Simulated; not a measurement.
# PtSeS (P3m1): single point with PBE

Aim: the single point of PtSeS with PBE.

All numbers are computed with an electronic-structure code; they aren't measurements. Logs are shortened: lines on timing, memory, paths and dates and some standing lists are left out, and cuts for length are marked.

## (1) The crystal as given

Symmetry: P3m1, No. 156, trigonal system. The conventional cell has a = 3.682 Å, b = 3.682 Å, c = 5.426 Å, α = 90.00°, β = 90.00°, γ = 120.00°. Around Pt (site symmetry 3m) lie 3 S at 2.44 Å and 3 Se at 2.51 Å. Se (site symmetry 3m) has 3 Pt at 2.51 Å as nearest neighbours. Around S (site symmetry 3m) lie 3 Pt at 2.44 Å.

The cell comes from a database or a generator and needn't be the stable form of this composition.

## (2) Single point, PBE

The input, input.yaml:

```yaml
crystal:
  lattice:
    - [3.6824833998, 0.0, 0.0]
    - [-1.8412416999, 3.1891241733, 0.0]
    - [0.0, 0.0, 5.42638]
  atoms:
    - { symbol: Pt, position: [0.3333333333, 0.6666666667, 0.008069] }
    - { symbol: Se, position: [0.0, 0.0, 0.76167] }
    - { symbol: S, position: [0.6666666667, 0.3333333333, 0.230261] }
kpoints:
  mp_grid: { grid: [5, 5, 3] }
scf:
  occupations: { method: fermi_dirac, width: 0.03 }
hamiltonian:
  xc: pbe
  pseudopotentials: { kind: all_electron, lapw: { basis_error: 0.002 } }
output:
  forces: true
  stress: true
  eigenvalues: true
```

Potentials or basis: all-electron LAPW, scalar-relativistic.

Run with:

```console
> dft run input.yaml --threads 2 --pin off --max-ram 6144MiB --backend cpu --events-out ev --progress --plain --runs-dir out
```

The log of the run:

```text
Warning: RAYON_NUM_THREADS=2 ignored (pool sized by the plan → 2); use --threads N
LAPW: plane waves up to 8.687 Å⁻¹, error target 2.0e-3 eV per atom; small_component_spin mean_spin; S in spheres of 1.135 Å, 14 of its electrons in bands, Dirac shells []; Se in spheres of 1.203 Å, 24 of its electrons in bands, Dirac shells []; Pt in spheres of 1.309 Å, 42 of its electrons in bands, Dirac shells [] (how accurate: hamiltonian.pseudopotentials.lapw.basis_error, Limitations)
Engine: dft, aarch64-unknown-linux-gnu
Pseudopotentials: kind: all_electron
Pseudopotential: Pt, LAPW, valence charge 42, lapw/all_electron/scalar/gaussian/Pt, Koelling and Harmon's equation, gaussian nucleus
Pseudopotential: Se, LAPW, valence charge 24, lapw/all_electron/scalar/gaussian/Se, Koelling and Harmon's equation, gaussian nucleus
Pseudopotential: S, LAPW, valence charge 14, lapw/all_electron/scalar/gaussian/S, Koelling and Harmon's equation, gaussian nucleus
Functional definition: PBE
  parameter kappa = 0.804
  parameter beta = 0.06672455060314922
  exchange = pbe_x(kappa = kappa, mu = beta*pi^2/3)
  correlation = pbe_c(beta = beta)
Crystal: 3 atoms, lattice volume = 63.727 Å³
Basis set: ecut = 287.5013239601509 eV, 723 PW (Γ), exchange–correlation at level 2
Bands: 48, of which v1, the nominal top of the filled ones, is band 40 counted from 1 (39 counted from 0)
Symmetry: 6 space group operations
Space group: P3m1 (ITA 156), of the structure as read, at distance tolerance 4.0e-5 Å
k-points: 12 of 75 (time reversal used)
Non-local potential: Pt, projectors of the file, none
Non-local potential: Se, projectors of the file, none
Non-local potential: S, projectors of the file, none
Initial density: superposition of atomic densities (chi_scale 0.1, normalization cell, long waves kept (reshape's long-wave potential 0.04 eV rms))
Initial wavefunctions: plane waves of lowest kinetic energy (no species holds an atomic orbital)
Functional: x = pbe(κ = 0.804, μ = 0.2195149727645171), c = pbe(β = 0.06672455060314922)
iter 1 solved again at ethr=2.94e-3 eV; its pass at ethr=1.00e-1 eV (dr2=2.35e0 eV) is discarded
SCF iter   1: F=—  HF=-577947.798092 eV  |F-HF|=—  |Δ(HF+E_count)|=         —  Δρ=4.81e-2  dr2=2.35e0  ethr=2.94e-3  ⟨swp⟩=2.0  Hψ=3611  notcnv=0
preconditioner: auto → Resta (q_TF=auto, 2.834 Å⁻¹)  ε∞=4.5  [insulator: Δε(μ)=1.207 eV  Ē_g=11.600 eV  σ=0.030 eV  W_gap=1.00  n_scr=22 (ndim 8)  ℏωp=21.8 eV  f_vac=0.201  D(μ)=0.00/eV (n_scr^D=0)  ε∞_Penn≈4.5]
SCF iter   2: F=—  HF=-577947.413529 eV  |F-HF|=—  |Δ(HF+E_count)|=   3.85e-1  Δρ=3.00e-2  dr2=1.39e0  ethr=2.94e-3  ⟨swp⟩=3.0  Hψ=1835  notcnv=0
iter 3 solved again at ethr=9.48e-5 eV; its pass at ethr=1.73e-3 eV (dr2=7.58e-2 eV) is discarded
SCF iter   3: F=—  HF=-577946.768570 eV  |F-HF|=—  |Δ(HF+E_count)|=   6.45e-1  Δρ=1.13e-2  dr2=7.58e-2  ethr=9.48e-5  ⟨swp⟩=2.0  Hψ=2909  notcnv=0
SCF iter   4: F=—  HF=-577946.766067 eV  |F-HF|=—  |Δ(HF+E_count)|=         —  Δρ=3.44e-3  dr2=1.29e-2  ethr=9.48e-5  ⟨swp⟩=2.0  Hψ=1752  notcnv=0
the basis was enlarged: its passes take 458.4 KiB over the memory plan, 2 of 2 planned eigensolver slots
SCF iter   5: F=—  HF=-577946.763649 eV  |F-HF|=—  |Δ(HF+E_count)|=   2.42e-3  Δρ=1.51e-3  dr2=2.30e-3  ethr=1.62e-5  ⟨swp⟩=2.0  Hψ=1747  notcnv=0
SCF iter   6: F=—  HF=-577946.764265 eV  |F-HF|=—  |Δ(HF+E_count)|=   6.16e-4  Δρ=6.28e-4  dr2=4.86e-4  ethr=2.88e-6  ⟨swp⟩=2.2  Hψ=1706  notcnv=0
SCF iter   7: F=—  HF=-577946.764285 eV  |F-HF|=—  |Δ(HF+E_count)|=   2.02e-5  Δρ=2.49e-4  dr2=6.75e-5  ethr=6.07e-7  ⟨swp⟩=2.1  Hψ=1682  notcnv=0
SCF iter   8: F=—  HF=-577946.764341 eV  |F-HF|=—  |Δ(HF+E_count)|=   5.57e-5  Δρ=1.18e-4  dr2=1.67e-5  ethr=8.44e-8  ⟨swp⟩=3.0  Hψ=1740  notcnv=0
SCF iter   9: F=—  HF=-577946.764350 eV  |F-HF|=—  |Δ(HF+E_count)|=   9.32e-6  Δρ=3.05e-5  dr2=6.36e-7  ethr=2.09e-8  ⟨swp⟩=3.0  Hψ=1753  notcnv=0
SCF iter  10: F=—  HF=-577946.764352 eV  |F-HF|=—  |Δ(HF+E_count)|=   1.83e-6  Δρ=8.58e-6  dr2=5.46e-8  ethr=7.95e-10  ⟨swp⟩=3.0  Hψ=1796  notcnv=0
SCF iter  11: F=-577946.764352 eV  HF=-577946.764352 eV  |F-HF|=2.49e-8  |Δ(HF+E_count)|=   1.71e-8  Δρ=6.57e-6  dr2=4.82e-8  ethr=6.83e-11  ⟨swp⟩=3.0  Hψ=1764  notcnv=0
SCF 1 converged in 11 iterations: F = -577946.764352 eV  dr2 = 4.82e-8
SCF converged after 11 iterations
Free energy (F): -577946.764352 eV
Harris-Foulkes:  -577946.764352 eV  (|F-HF|=2.49e-8)
Internal energy: -577946.764352 eV  (E = F + TS)
E sigma→0 (E₀):  -577946.764352 eV
Entropy (-TS):   -0.000000 eV (-0.000 meV/atom)
Fermi energy:    12.496157 eV
--- Per-component energies (eV) ---
  E_band       = -6756.749347
  E_kinetic    = 647492.146694
  E_xc         = -12786.116743
  E_electrostatic = -1212652.794303  (all electrons and nuclei)
  E_smearing   = -0.000000  (= −TS)
  E_closure    = 0.000000  (closes the sum)
  E_atoms      = -577931.972280  (free atoms, spherical and without spin; not in F)
  Σ components = -577946.764352   (vs F -577946.764352, Δ=0.00e0)
  Basis errors (estimates in eV, not in F): energy 6.5e-4 per atom: plane waves 5.6e-4 (3.2e-4 summed), levels above the bands 4.6e-150, relativity 9.9e-8, radial functions 9.0e-5, core shells 6.1e-7; eigenvalues (radial functions only) 2.3e-6; not estimated: angular momenta, meshes, grids; target (lapw.basis_error) 2.0e-3; muffin-tin radii S 1.135 Å, Se 1.203 Å, Pt 1.309 Å
--- Forces (eV/Å), atoms counted from 1 ---
  atom   1  Pt     0.00000000    -0.00000000    -0.01868063
  atom   2  Se    -0.00000000    -0.00000000     0.17994804
  atom   3  S     -0.00000000     0.00000000    -0.16129869
  max |Σ_I F_I| component: 3.13e-5 eV/Å
--- Stress (GPa, compression-positive) ---
       -0.525429       0.000000      -0.000000
        0.000000      -0.525429       0.000000
       -0.000000       0.000000      -0.752569
  P = ⅓ Tr σ = -0.6011 GPa (-6.011 kbar)
--- Band table (eV; the first three rows and the last of 12) ---
  k-point 0: bands = ["-291.9094", "-291.9094", "-291.7857", "-291.7857", "-291.7781", "-196.3132", "-193.9150", "-138.7154", "-138.7154", "-138.6717", "-135.7912", "-135.7912", "-135.7545", "-87.0149", "-55.6262", "-55.6162", "-55.6162", "-55.5629", "-55.5420", "-55.5420", "-55.4598", "-41.2321", "-41.2321", "-41.1580", "-36.0057", "-36.0057", "-35.9779", "-35.9779", "-35.9672", "-2.6675", "-0.3099", "5.8152", "6.1886", "6.1886", "8.6328", "8.6328", "10.0762", "11.2799", "11.2799", "12.1351", "14.1507", "14.1507", "16.5446", "16.8759", "19.9780", "19.9780", "23.4804", "24.4500"]
  k-point 1: bands = ["-291.9094", "-291.9094", "-291.7857", "-291.7857", "-291.7781", "-196.3132", "-193.9150", "-138.7154", "-138.7154", "-138.6717", "-135.7912", "-135.7912", "-135.7545", "-87.0149", "-55.6262", "-55.6162", "-55.6162", "-55.5628", "-55.5420", "-55.5420", "-55.4598", "-41.2321", "-41.2321", "-41.1580", "-36.0057", "-36.0057", "-35.9778", "-35.9778", "-35.9672", "-2.4790", "-0.7069", "6.2034", "6.2034", "6.5867", "8.6231", "8.6231", "9.9210", "11.0458", "11.1383", "11.1383", "14.4420", "14.4420", "17.1542", "18.0031", "19.7654", "19.7654", "21.8237", "23.1469"]
  k-point 2: bands = ["-291.9094", "-291.9094", "-291.7857", "-291.7857", "-291.7781", "-196.3132", "-193.9150", "-138.7154", "-138.7154", "-138.6717", "-135.7912", "-135.7912", "-135.7545", "-87.0149", "-55.6262", "-55.6162", "-55.6162", "-55.5629", "-55.5420", "-55.5420", "-55.4598", "-41.2363", "-41.2332", "-41.1576", "-36.0057", "-36.0055", "-35.9779", "-35.9778", "-35.9671", "-2.2463", "-0.4292", "6.1931", "6.4385", "6.4873", "7.8610", "8.4025", "9.3746", "10.7794", "11.0743", "11.6678", "13.4404", "14.0364", "17.6741", "18.3865", "19.8005", "21.0672", "21.3571", "22.1324"]
  k-point 11: bands = ["-291.9094", "-291.9094", "-291.7857", "-291.7857", "-291.7781", "-196.3132", "-193.9150", "-138.7154", "-138.7154", "-138.6717", "-135.7912", "-135.7912", "-135.7545", "-87.0147", "-55.6261", "-55.6162", "-55.6162", "-55.5629", "-55.5420", "-55.5420", "-55.4598", "-41.2429", "-41.2379", "-41.1567", "-36.0057", "-36.0052", "-35.9781", "-35.9775", "-35.9669", "-1.0322", "-0.6775", "5.6664", "6.4924", "7.2306", "7.7417", "8.1285", "8.9734", "9.2401", "10.1154", "10.6367", "13.3399", "14.0347", "17.5107", "19.1577", "20.1118", "20.7172", "21.5966", "22.7206"]
```

It took 11 s on 2 threads of Arm Neoverse V2, shared host; peak memory 0.34 GiB.

Results:

```
Free energy            : -577946.7644 eV
Pressure               : -0.6 GPa
Largest force          : 0.180 eV/Å
Band gap on the k mesh : 0.79 eV, indirect (least direct gap 1.05 eV)
```

Forces in eV/Å, atoms in the order of the input:
```
Pt   0.000  0.000 -0.019
Se   0.000  0.000  0.180
S    0.000  0.000 -0.161
```

Caveat: spin-orbit coupling is left out, which moves the levels of the heavy elements; an odd mesh through Γ misses points on the zone boundary, where band edges often lie; this functional lacks dispersion, which binds the layers, so the pressure and a relaxed spacing across them are unreliable.

## (3) For comparison

An earlier run on the cell as given: functional PBE; potentials or basis all-electron LAPW, scalar-relativistic; cutoff 312 eV (chosen from the basis error); basis error allowed 0.001 eV/atom; k mesh 8 × 8 × 5; occupations fermi-dirac, width 0.05 eV; no spin polarisation.

* Pressure: -0.6 GPa
* Largest force: 0.191 eV/Å
* Band gap on the k mesh: 0.54 eV, indirect (least direct gap 0.85 eV)
* Loewdin charges: Pt +0.61; Se -0.11; S -0.30 e
